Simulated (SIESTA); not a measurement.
**ZrS under changes of volume**

One of the cells (18.088 Å³/atom); the others are scaled copies at fixed shape and fractional positions:

```
CELL_PARAMETERS angstrom
0.00000 2.62500 2.62500
2.62500 0.00000 2.62500
2.62500 2.62500 0.00000
ATOMIC_POSITIONS crystal
Zr 0.00000 0.00000 0.00000
S 0.50000 0.50000 0.50000
```

* Program: SIESTA 5.4.2
* Functional: PBE
* Potentials or basis: SG15 1.2 (PBE files) or PseudoDojo by element
* Basis: DZP (energy shift 0.002 Ry)
* Grid cutoff: 800 Ry
* Energy shift: 0.002 Ry
* k mesh: 9 × 9 × 9
* Occupations: fermi-dirac, width 0.05 eV
* Spin: no spin polarisation

```csv
volume (Å³/atom),energy over the lowest point (meV/atom),pressure (GPa)
17.003,33.48,10.0
17.364,14.96,6.6
17.726,?,?
18.088,0.00,0.4
18.450,2.04,-2.1
18.811,9.50,-4.4
19.173,21.90,-6.5
```

Task: What does the run at 17.726 Å³/atom give?

Result: Energy over the lowest point 3.96 meV/atom; pressure 3.3 GPa.

Worked out: A Birch-Murnaghan fit of order 3 (a polynomial in V^(-2/3)) to the other rows has its minimum at 18.14 Å³/atom with B0 = V·E''(V) = 133 GPa and B' = 4.6. It gives 4.06 meV/atom at 17.726 Å³/atom, against the run's 3.96, and -dE/dV = 3.3 GPa, against 3.3.

Energies are extrapolated to zero smearing.

Caveats: semicore shells carry a single zeta, which can move pressures by several GPa and volumes by a few percent; the basis of atomic orbitals isn't converged, which shifts pressures, moduli and gaps.

Run times: 7 timed runs behind this (PBE single point; inputs of 2 atoms) needed 38 to 45 s of wall time each (median 41 s), on one thread of Intel Xeon Platinum 8559C (Emerald Rapids). Launch command of the longest: `siesta < ZrS.fdf > ZrS.out 2>&1`. The hosts were shared with other jobs.
